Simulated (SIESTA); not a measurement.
# NaTiO2 in SIESTA: the effect of dispersion

Crystal: NaTiO2.

```
CELL_PARAMETERS angstrom
5.67240 0.00000 0.00000
4.87210 2.90496 0.00000
4.87210 1.34224 2.57627
ATOMIC_POSITIONS crystal
Ti 0.50000 0.50000 0.50000
Na 0.00000 0.00000 0.00000
O 0.23620 0.23620 0.23620
O 0.76380 0.76380 0.76380
```

The cell comes from a database or a generator and needn't be the stable form of this composition.

Alike in all runs:

```yaml
Program: SIESTA 5.4.2
Task: single point
Functional: PBE
Potentials_or_basis: PseudoDojo 0.4 standard (PBE files)
Basis: DZP (energy shift 0.003 Ry; two zetas on semicore shells)
Grid_cutoff: 800 Ry
Energy_shift: 0.003 Ry
k_mesh: 10 × 10 × 10
Occupations: fermi-dirac, width 0.05 eV
Spin: no spin polarisation
```

| dispersion | largest force (eV/Å) |
| --- | --- |
| none | 0.41 |
| D3 | 0.39 |
| D3(BJ) | ? |

Task: What does the run with dispersion D3(BJ) give?

Result: Largest force 0.40 eV/Å.

Caveats: an odd number of electrons without spin polarisation forces a metal; a magnetic or distorted state may lie lower.

Wall times with 4 atoms in the input: PBE single point, 11 min; PBE+D3(BJ) single point, 11 min; PBE+D3 single point, 11 min. They ran on one thread of Intel Xeon Platinum 8375C (Ice Lake). Each time covers all that its run computed. The hosts were shared, so the times are rough.
